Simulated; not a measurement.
Input, command and steps of a relaxation.

```yaml
crystal:
  lattice:
    - [2.960656157, 0.0, 0.0]
    - [0.0, 2.960656157, 0.0]
    - [0.0, 0.0, 9.2879696469]
  atoms:
    - { symbol: Ti, position: [0.0, 0.5, 0.6062704278] }
    - { symbol: Ti, position: [0.5, 0.0, 0.3937295722] }
    - { symbol: Cd, position: [0.0, 0.5, 0.1366769455] }
    - { symbol: Cd, position: [0.5, 0.0, 0.8633230545] }
basis:
  ecutwfc: 420
kpoints:
  mp_grid: { grid: [14, 14, 6] }
hamiltonian:
  xc: pbe
scf:
  occupations: { method: gaussian, width: 0.1 }
output:
  forces: true
  stress: true
  eigenvalues: true
relax:
  adjacent_minimum: "off"
  f_tol: 0.01
  max_steps: 30
  cell: { stress_tol: 0.1, fix: [volume] }
```

```bash
dft run input.yaml --threads 1 --pin off --max-ram 2560MiB --backend cpu --events-out ev --progress --plain --runs-dir out
```

Method: DFT PBE, scalar-relativistic, plane waves, PAW.

The volume is held at 1.06 times that of the relaxed cell.

Of 4 frames 3 are shown, positions in Å and forces in eV/Å; the SCF threshold varies from step to step. Steps run on the plane waves of an earlier cell, with a Pulay correction in the pressure. The basis is chosen afresh for the last frame, the zero of the energies, and at times for earlier ones too; energy and pressure step there, also at an unchanged geometry.

```xyz
4
Lattice="2.9607 0.0000 0.0000 0.0000 2.9607 0.0000 0.0000 0.0000 9.2880" Properties=species:S:1:pos:R:3:forces:R:3 pbc="T T T" step=1 free_energy_over_end_meV_per_atom=0.55 pressure_GPa=-4.25
Ti    0.0000    1.4803    5.6310    0.0000    0.0000   -0.1124
Ti    1.4803    0.0000    3.6569    0.0000    0.0000    0.1124
Cd    0.0000    1.4803    1.2695    0.0000    0.0000    0.0353
Cd    1.4803    0.0000    8.0185    0.0000    0.0000   -0.0353
4
Lattice="2.9582 0.0000 0.0000 0.0000 2.9582 0.0000 0.0000 0.0000 9.3034" Properties=species:S:1:pos:R:3:forces:R:3 pbc="T T T" step=2 free_energy_over_end_meV_per_atom=0.43 pressure_GPa=-3.73
Ti    0.0000    1.4791    5.6148    0.0000    0.0000    0.1225
Ti    1.4791    0.0000    3.6886    0.0000    0.0000   -0.1225
Cd    0.0000    1.4791    1.2928    0.0000    0.0000   -0.0172
Cd    1.4791    0.0000    8.0106    0.0000    0.0000    0.0172
4
Lattice="2.9565 0.0000 0.0000 0.0000 2.9565 0.0000 0.0000 0.0000 9.3143" Properties=species:S:1:pos:R:3:forces:R:3 pbc="T T T" step=4 free_energy_over_end_meV_per_atom=0.00 pressure_GPa=-3.98
Ti    0.0000    1.4782    5.6335    0.0000    0.0000   -0.0010
Ti    1.4782    0.0000    3.6807    0.0000    0.0000    0.0010
Cd    0.0000    1.4782    1.2865    0.0000    0.0000    0.0011
Cd    1.4782    0.0000    8.0278    0.0000    0.0000   -0.0011
```

Cost: the PBE fixed-volume relaxation behind this (4 atoms in its input) needed 81 s of wall time on one thread (processor not recorded). The program was a development build.
